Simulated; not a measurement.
Fe: equation of state with PBE

The system is Fe.

```xyz
1
Lattice="-1.4430 1.4430 1.4430 1.4430 -1.4430 1.4430 1.4430 1.4430 -1.4430" Properties=species:S:1:pos:R:3 pbc="T T T"
Fe    0.0000    0.0000    0.0000
```

```json
{
  "Program": "unnamed code",
  "Task": "equation of state",
  "Functional": "PBE",
  "Potentials or basis": "built-in PAW",
  "Cutoff": "420 eV",
  "Density cutoff": "1680 eV",
  "k mesh": "13 × 13 × 13",
  "Occupations": "fermi-dirac, width 0.05 eV",
  "Spin": "collinear spin, ferromagnetic start",
  "Starting moments": "[3.0] μB"
}
```

| Property | Result |
| --- | --- |
| Equilibrium volume | 11.32 Å³/atom (rough: see the caveat) |
| Bulk modulus | 215 GPa (rough) |

Energy against volume, from the lowest point:
| volume (Å³/atom) | energy (meV/atom) |
| --- | --- |
| 11.298 | 0.00 |
| 11.538 | 2.77 |
| 11.778 | 11.00 |
| 12.019 | 23.57 |
| 12.259 | 39.40 |
| 12.499 | 57.88 |
| 12.740 | 77.74 |

All runs of the series together: 25 s on 1 thread of Intel(R) Xeon(R) Platinum 8259CL CPU @ 2.50GHz (Skylake/Cascade Lake) (shared host).

Caveat: the fit is doubtful: noisy points or a state that changes with volume; the minimum lies near or beyond the end of the volumes run.
